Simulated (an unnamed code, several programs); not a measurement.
A 5-atom cell of Ag3SI started from a crystallographic database, relaxed with r2SCAN in the unnamed code (plane waves, PAW): space group Pm-3m (No. 221), cubic; a = 4.960 Å in the conventional setting, 24.41 Å³ an atom. Around Ag lie 2 S at 2.48 Å and 4 I at 3.51 Å; around S lie 6 Ag at 2.48 Å; around I lie 12 Ag at 3.51 Å. The cell was then scaled with its shape and fractional coordinates held. (Simulation; spin polarisation is off.)

```csv
V (Å³/atom),E (meV/atom)
22.942,16.06
23.674,3.78
24.406,0.00
25.870,12.46
```

(1) Pass a cubic E = c₀ + c₁u + c₂u² + c₃u³, with u = V − 24.223 Å³, through these points.

(2) Where is the minimum, and what bulk modulus follows?

(3) Predict the energy and the pressure at the withheld volume, 25.138 Å³.

Results:

(1) c₀ = 0.22, c₁ = -2.475, c₂ = 6.973, c₃ = -0.5822 (meV and Å³).

(2) dE/du = 0 at u = +0.182, so V₀ = 24.40 Å³. B = V₀ d²E/dV² = 24.40 × (2c₂ + 6c₃u) = 24.40 × 13.311 = 325 meV/Å³, and 1 meV/Å³ is 0.16022 GPa: 52 GPa. A third-order Birch-Murnaghan fit to all five points gives 24.41 Å³ and 51 GPa.

(3) With u = +0.915: E ≈ 3.35 meV and P = −dE/dV ≈ -1.41 GPa. The run gives 3.28 meV and, from its stress, -1.40 GPa.

Time and hardware: 5 of the runs behind this (r2SCAN single point; inputs of 5 atoms) needed 4.2 to 5.2 s of wall time each (median 4.9 s), on 2 threads of Arm Neoverse V1. Launch command: `dft run input.yaml --threads 2 --pin off --max-ram 3686MiB --backend cpu --events-out ev --progress --plain --runs-dir out`. The hosts were shared, and the unnamed code was a development build.
